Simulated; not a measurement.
YSn3:

```
Sn Y
1.0
     0.00000    3.82079    3.82079
     3.82079    0.00000    3.82079
     3.82079    3.82079    0.00000
Sn Y
3 1
Direct
  0.75000 0.75000 0.75000
  0.25000 0.25000 0.25000
  0.50000 0.50000 0.50000
  0.00000 0.00000 0.00000
```

The cell comes from a database or a generator and needn't be the stable form of this composition.

- Program: an electronic-structure code
- Task: single point
- Functional: PBE
- Potentials or basis: built-in PAW
- Cutoff: 420 eV (not typed: the program's choice for these potentials)
- k mesh: 6 × 6 × 6
- Occupations: fermi-dirac, width 0.05 eV
- Spin: no spin polarisation

On this cell: pressure 0.5 GPa; largest force zero by symmetry; band gap on the k mesh none (metal or under the smearing width).

The same run follows on a disturbed copy (atoms moved at random, drawn with an rms of 0.05 Å):

```xyz
4
Lattice="0.0000 3.8208 3.8208 3.8208 0.0000 3.8208 3.8208 3.8208 0.0000" Properties=species:S:1:pos:R:3 pbc="T T T"
Sn    5.7009    5.7286    5.8075
Sn    1.9688    1.8812    1.9110
Sn    3.8459    3.8215    3.8291
Y    -0.0160   -0.0095    0.0080
```

Q: What changes?

A: The energy (extrapolated to zero smearing) moves by +2.9 meV/atom; pressure 0.6 GPa; largest force 0.172 eV/Å; band gap on the k mesh none (metal or under the smearing width).

Forces in eV/Å, atoms in the order of the input:
```
Sn   0.078 -0.024 -0.152
Sn  -0.134  0.057  0.028
Sn  -0.020 -0.014  0.045
Y    0.077 -0.018  0.080
```

Stress tensor (GPa, compression positive):
```
 0.53  0.05 -0.01
 0.05  0.60 -0.07
-0.01 -0.07  0.54
```

Time and hardware: of two timed runs behind this (PBE single point; inputs of 4 atoms), the shorter took 1.5 s of wall time and the longer 19 s, on 2 threads of Arm Neoverse V2. Launch command: `dft run input.yaml --threads 2 --pin off --max-ram 5120MiB --backend cpu --events-out ev --progress --plain --runs-dir out`. The hosts were shared, so the times are rough. The program was a development build.
